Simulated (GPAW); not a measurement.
# Si (P-1) in GPAW: relaxation of the atoms with vdW-DF2

Aim: the relaxation of the atoms of Si with vdW-DF2.

Everything below comes from runs of GPAW 26.7.0. Logs are shortened: lines on timing, memory, paths and dates and some standing lists are left out, and cuts for length are marked. The log counts tension as positive stress, the text compression.

### Step 1. The cell of the first run

The typed cell holds 2 atoms: a = 4.390 Å, b = 4.317 Å, c = 3.989 Å, α = 54.32°, β = 61.08°, γ = 48.94°.

### Step 2. Relaxation of the atoms, vdW-DF2

Contents of run.py:

```python
from ase.io import read, write
from ase.optimize import BFGS
from ase.units import Bohr
from gpaw import GPAW, PW
from gpaw.elf import elf_from_dft_calculation

atoms = read('POSCAR')

calc = GPAW(mode=PW(600),
            xc={'name': 'vdW-DF2', 'backend': 'libvdwxc'},
            kpts={'size': (8, 9, 8), 'gamma': True},
            occupations={'name': 'fermi-dirac', 'width': 0.05},
            nbands=11,
            convergence={'density': 1e-05, 'energy': 1e-05},
            maxiter=150,
            txt='gpaw.txt')
atoms.calc = calc
opt = BFGS(atoms, trajectory='relax.traj', logfile='-')
done = opt.run(fmax=0.02, steps=60)
calc.write('gs.gpw')
write('result.traj', atoms)
print('Converged:', done)
print('Cell:', atoms.cell.cellpar().round(4))
print('Volume:', round(atoms.get_volume(), 4))
print(atoms.get_scaled_positions().round(5))

# fields on the real-space grid
write('density.cube', atoms, data=calc.get_pseudo_density() * Bohr**3)
write('potential.cube', atoms, data=calc.get_electrostatic_potential())
write('elf.cube', atoms, data=elf_from_dft_calculation(calc).data)
```

Contents of POSCAR:

```
Si
1.0
    0.1463142700      2.7349844700      3.4304596800
    2.8398850800      0.3440988000      3.2326751500
    2.9636132600      2.6609281200      0.2203706200
Si
2
Direct
    0.4722123000      0.5743990500      0.4764958900
    0.7777877000      0.6756009500      0.7735041100
```

Potentials or basis: GPAW PAW data sets (gpaw-data 1.2.1), pw.

Command:

```console
$ OMP_NUM_THREADS=1 python run.py
```

gpaw.txt:

```text
__  _  _
 | _ |_)|_||  |
 |__||  | ||/\| - 26.7.0

Input parameters:
  mode=PW(ecut=600.0),
  convergence={'density': 1e-05, 'energy': 1e-05},
  kpts=MonkhorstPack(size=(8, 9, 8), gamma=True),
  maxiter=150,
  nbands=11,
  occupations=Occupations(name='fermi-dirac', width=0.05),
  xc=XC(name='vdW-DF2', backend='libvdwxc')

Diagonalizing LCAO Hamiltonian
Converting LCAO to pw mode

           Si

       Si

Atoms  # Å, Bohr magnetons
|   | symbol |        x |        y |        z |    initial magnetic moments |
|---|--------|----------|----------|----------|-----------------------------|
| 0 |     Si | 3.112468 | 2.757065 | 3.581756 | ( 0.0000,  0.0000,  0.0000) |
| 1 |     Si | 4.324798 | 4.417950 | 5.022625 | ( 0.0000,  0.0000,  0.0000) |

Unit cell  # Å
| periodic |        x |        y |        z |  lengths |    angles |
|----------|----------|----------|----------|----------|-----------|
|      yes | 0.146314 | 2.734984 | 3.430460 | 4.389715 | 54.315360 |
|      yes | 2.839885 | 0.344099 | 3.232675 | 4.316658 | 61.082655 |
|      yes | 2.963613 | 2.660928 | 0.220371 | 3.988998 | 48.941544 |

Number of symmetries: 1
Symmetry operations  # r_c * U_cc + t_c -> r_c
|   | kind |            matrix            |
|---|------|------------------------------|
| 0 |  E   |  1, 0, 0,  0, 1, 0,  0, 0, 1 |

BZ-sampling:
  Number of BZ points: 576
  Number of IBZ points: 290

  Monkhorst-Pack size: [8, 9, 8]
  Monkhorst-Pack shift: [0.0625, 0.0, 0.0625]

K-points  # in reciprocal-cell coordinates
|     |                                coordinates |     weight |
|-----|--------------------------------------------|------------|
|   0 | (  0.00000000,   0.00000000,   0.00000000) | 0.00173611 |
|   1 | (  0.00000000,   0.00000000,   0.12500000) | 0.00347222 |
|   2 | (  0.00000000,   0.00000000,   0.25000000) | 0.00347222 |
|   3 | (  0.00000000,   0.00000000,   0.37500000) | 0.00347222 |
|   4 | (  0.00000000,   0.00000000,   0.50000000) | 0.00173611 |
|   5 | (  0.00000000,   0.11111111,  -0.37500000) | 0.00347222 |
|   6 | (  0.00000000,   0.11111111,  -0.25000000) | 0.00347222 |
|   7 | (  0.00000000,   0.11111111,  -0.12500000) | 0.00347222 |
|   8 | (  0.00000000,   0.11111111,   0.00000000) | 0.00347222 |
|   9 | (  0.00000000,   0.11111111,   0.12500000) | 0.00347222 |
| ... |                                            |            |
| 289 | (  0.50000000,   0.44444444,   0.50000000) | 0.00347222 |

Plane wave coefficients: 1542
Cutoff: 600.0 eV

Spin-components: 1 (collinear spins)
Bands:           11
Projectors:      10
Spin-degeneracy: 2
Datatype:        complex128

Parallelization:
  kpt:    1
  domain: 1
  band:   1

Density:
  Valence electrons: 8.0
  Components: 1
  Grid points: [25 25 24]
  Charge: 0.0  # |e|

Potential:
  Grid points: [25 25 24]

species:
  Si:
    name:    Silicon
    Z:       14.0
    valence: 4
    core:    10
    charge:  0.0  # [|e|]
    compensation charges:
      type: gauss
      rc: 0.33  # [Å]
      lmax: 2
    cutoffs:
      filter: 1.86  # [Å]
      core: 2.06  # [Å]
    projectors
    | kind |    occ | energy [eV] | rcut [Å] |
    |------|--------|-------------|----------|
    |   3s |  2.000 |     -10.812 |    1.058 |
    |   3p |  2.000 |      -4.081 |    1.058 |
    |    s |        |      16.399 |    1.058 |
    |    p |        |      23.130 |    1.058 |
    |    d |        |       0.000 |    1.058 |

    Using partial waves for Si as LCAO basis

Reference energy: -15772.688500  # eV

eigensolver:
  PPCG
  Converge bands: occupied
  niter=2

density mixing:
  MSR1-Mixer
  Pratt-step length: 0.05
  Maximum mixing coefficient: 0.75
  Old densities: 10
  SVD Regularization: 0.005
  Good broyden scale: 1.0
  Trust region scale: 1.0
  Backstep threshold: 4.0
  History deletion threshold: 6.0
  Fourier metric: weight=20.0, sigma=0.015

occupation numbers:
  Fermi-Dirac:
    width: 0.0500  # eV

poisson solver:
  ecut: 4800.0  # eV

xc functional:
  name: vdW-DF2 with libvdwxc
  Mode: serial
  Semilocal: GGA_X_RPW86+LDA_C_PW with 2 nearest neighbor stencil
  Local blocksize: 50 x 50 x 48
  PAW datasets: PBE

convergence criteria:
- Maximum integral of absolute [dens]ity change: 1e-05 electrons / valence electron
- Maximum [total energy] change in last 3 cyles: 1e-05 eV / valence electron
- Maximum integral of absolute [eigenst]ate change: 4e-08 eV^2 / valence electron
maximum number of iterations: 150

SCF iterations
|iter     | |      energy | eigst |  dens |
|---------|-|-------------|-------|-------|
|iter:   1| |  -61.737973 | -0.03 |       |
|iter:   2| |  -61.737538 | -2.29 | -0.88 |
|iter:   3| |  -61.695093 | -2.14 | -0.91 |
|iter:   4| |  -61.702431 | -3.36 | -1.50 |
|iter:   5| |  -61.703517 | -4.64 | -2.06 |
|iter:   6| |  -61.703636 | -5.30 | -2.63 |
|iter:   7| |  -61.703644 | -6.36 | -3.25 |
|iter:   8| |  -61.703644c| -7.83c| -4.16 |
|iter:   9| |  -61.703644c| -7.57c| -4.67 |
|iter:  10| |  -61.703644c| -7.87c| -5.05c|
[... 752 lines left out ...]
convergence criteria:
- Maximum integral of absolute [dens]ity change: 1e-05 electrons / valence electron
- Maximum [total energy] change in last 3 cyles: 1e-05 eV / valence electron
- Maximum integral of absolute [eigenst]ate change: 4e-08 eV^2 / valence electron
maximum number of iterations: 150

SCF iterations
|iter     | |      energy | eigst |  dens |
|---------|-|-------------|-------|-------|
|iter:   1| |  -62.029357 | -5.30 |       |
|iter:   2| |  -62.029357 | -7.63c| -3.55 |
|iter:   3| |  -62.029356c| -7.24 | -3.59 |
|iter:   4| |  -62.029356c| -8.20c| -4.10 |
|iter:   5| |  -62.029356c| -7.74c| -4.53 |
|iter:   6| |  -62.029356c| -9.05c| -5.40c|

Converged in 6 steps
Energy contributions relative to reference atoms: (reference = -15772.688500)

Energy contributions:
  Kinetic:          14.746397
  Coulomb:         -13.948875
  Zero:              0.065686
  External:          0.000000
  Xc:              -62.890392
  Entropy:          -0.004343
  Spinorbit:         0.000000
  ----------------------------
  Free energy:     -62.031527
  Extrapolated:    -62.029356
[... 45 lines left out ...]
convergence criteria:
- Maximum integral of absolute [dens]ity change: 1e-05 electrons / valence electron
- Maximum [total energy] change in last 3 cyles: 1e-05 eV / valence electron
- Maximum integral of absolute [eigenst]ate change: 4e-08 eV^2 / valence electron
maximum number of iterations: 150

SCF iterations
|iter     | |      energy | eigst |  dens |
|---------|-|-------------|-------|-------|
|iter:   1| |  -62.029388c| -5.32 |       |
|iter:   2| |  -62.029388c| -7.64c| -3.57 |
|iter:   3| |  -62.029387c| -7.35 | -3.60 |
|iter:   4| |  -62.029387c| -8.06c| -4.04 |
|iter:   5| |  -62.029387c| -7.81c| -4.54 |
|iter:   6| |  -62.029387c| -9.00c| -5.33c|

Converged in 6 steps
Energy contributions relative to reference atoms: (reference = -15772.688500)

Energy contributions:
  Kinetic:          14.730401
  Coulomb:         -13.936001
  Zero:              0.065713
  External:          0.000000
  Xc:              -62.887326
  Entropy:          -0.004349
  Spinorbit:         0.000000
  ----------------------------
  Free energy:     -62.031562
  Extrapolated:    -62.029387
[... 45 lines left out ...]
convergence criteria:
- Maximum integral of absolute [dens]ity change: 1e-05 electrons / valence electron
- Maximum [total energy] change in last 3 cyles: 1e-05 eV / valence electron
- Maximum integral of absolute [eigenst]ate change: 4e-08 eV^2 / valence electron
maximum number of iterations: 150

SCF iterations
|iter     | |      energy | eigst |  dens |
|---------|-|-------------|-------|-------|
|iter:   1| |  -62.029390c| -7.68c|       |
|iter:   2| |  -62.029390c| -8.83c| -4.70 |
|iter:   3| |  -62.029390c| -8.27c| -4.73 |
|iter:   4| |  -62.029390c| -9.13c| -5.44c|

Converged in 4 steps
Energy contributions relative to reference atoms: (reference = -15772.688500)

Energy contributions:
  Kinetic:          14.728714
  Coulomb:         -13.934654
  Zero:              0.065716
  External:          0.000000
  Xc:              -62.886991
  Entropy:          -0.004350
  Spinorbit:         0.000000
  ----------------------------
  Free energy:     -62.031565
  Extrapolated:    -62.029390
[... 45 lines left out ...]
convergence criteria:
- Maximum integral of absolute [dens]ity change: 1e-05 electrons / valence electron
- Maximum [total energy] change in last 3 cyles: 1e-05 eV / valence electron
- Maximum integral of absolute [eigenst]ate change: 4e-08 eV^2 / valence electron
maximum number of iterations: 150

SCF iterations
|iter     | |      energy | eigst |  dens |
|---------|-|-------------|-------|-------|
|iter:   1| |  -62.029440c| -5.52 |       |
|iter:   2| |  -62.029440c| -7.82c| -3.59 |
|iter:   3| |  -62.029438c| -7.32 | -3.63 |
|iter:   4| |  -62.029438c| -8.08c| -4.06 |
|iter:   5| |  -62.029438c| -7.89c| -4.52 |
|iter:   6| |  -62.029438c| -9.04c| -5.30c|

Converged in 6 steps
Energy contributions relative to reference atoms: (reference = -15772.688500)

Energy contributions:
  Kinetic:          14.708152
  Coulomb:         -13.918103
  Zero:              0.065754
  External:          0.000000
  Xc:              -62.883061
  Entropy:          -0.004360
  Spinorbit:         0.000000
  ----------------------------
  Free energy:     -62.031618
  Extrapolated:    -62.029438
[... 45 lines left out ...]
convergence criteria:
- Maximum integral of absolute [dens]ity change: 1e-05 electrons / valence electron
- Maximum [total energy] change in last 3 cyles: 1e-05 eV / valence electron
- Maximum integral of absolute [eigenst]ate change: 4e-08 eV^2 / valence electron
maximum number of iterations: 150

SCF iterations
|iter     | |      energy | eigst |  dens |
|---------|-|-------------|-------|-------|
|iter:   1| |  -62.029517c| -5.54 |       |
|iter:   2| |  -62.029517c| -7.83c| -3.59 |
|iter:   3| |  -62.029515c| -7.32 | -3.63 |
|iter:   4| |  -62.029515c| -8.06c| -4.06 |
|iter:   5| |  -62.029515c| -7.87c| -4.51 |
|iter:   6| |  -62.029515c| -9.04c| -5.31c|

Converged in 6 steps
Energy contributions relative to reference atoms: (reference = -15772.688500)

Energy contributions:
  Kinetic:          14.688558
  Coulomb:         -13.902361
  Zero:              0.065788
  External:          0.000000
  Xc:              -62.879315
  Entropy:          -0.004371
  Spinorbit:         0.000000
  ----------------------------
  Free energy:     -62.031700
  Extrapolated:    -62.029515
[... 634 lines left out ...]
Forces  # eV/Ang
|        x |        y |        z |
|----------|----------|----------|
|  0.01248 |  0.00334 | -0.01164 |  # Si   0
| -0.01246 | -0.00334 |  0.01164 |  # Si   1

# Writing to gs.gpw (mode='')
```

It took 24 min on 1 thread of Arm Neoverse V1, shared host; peak memory 0.33 GiB.

What came out:

* Free energy: -62.0538 eV
* Energy gained by relaxing: 174.2 meV/atom
* Ionic steps: 23
* Largest force after relaxing: 0.017 eV/Å
* Band gap on the k mesh: none (metal or under the smearing width)

Forces on the atoms (eV/Å):
```
Si   0.012  0.003 -0.012
Si  -0.012 -0.003  0.012
```

Step by step:
```csv
step,energy change (eV),largest force (eV/Å)
1,0.0000,1.2845
2,-0.0475,1.2897
3,-0.2948,0.9041
4,-0.3039,0.7741
5,-0.3194,0.6585
6,-0.3214,0.6371
7,-0.3228,0.6212
8,-0.3249,0.5986
9,-0.3254,0.5952
10,-0.3256,0.5953
11,-0.3257,0.5959
12,-0.3257,0.5972
13,-0.3257,0.5972
14,-0.3258,0.5978
15,-0.3259,0.5978
16,-0.3261,0.5963
17,-0.3267,0.5903
18,-0.3281,0.5710
19,-0.3313,0.5214
20,-0.3369,0.4223
21,-0.3440,0.2675
22,-0.3479,0.0865
23,-0.3483,0.0174
```

Final structure:
```
CELL_PARAMETERS angstrom
0.14631 2.73498 3.43046
2.83989 0.34410 3.23268
2.96361 2.66093 0.22037
ATOMIC_POSITIONS crystal
Si 0.50299 0.49955 0.49830
Si 0.76077 0.72517 0.75128
```

Levels at points of the mesh, in eV from the Fermi level:
```csv
k point,band 2,band 3,band 4,band 5,band 6,band 7
"(0.00, 0.00, 0.00)",-1.23,-0.41,-0.08,0.69,1.82,2.86
"(0.00, 0.00, 0.50)",-6.82,-2.48,-0.60,-0.16,3.70,4.34
"(0.50, 0.00, 0.00)",-6.60,-1.77,-0.63,0.48,2.69,4.64
"(0.50, 0.00, 0.50)",-7.07,-3.45,-3.33,-0.04,0.14,6.46
```

Caveat: the real-space grid changes only in steps as the cell moves; the PAW data sets were made with another functional, which shifts forces and pressure a little.
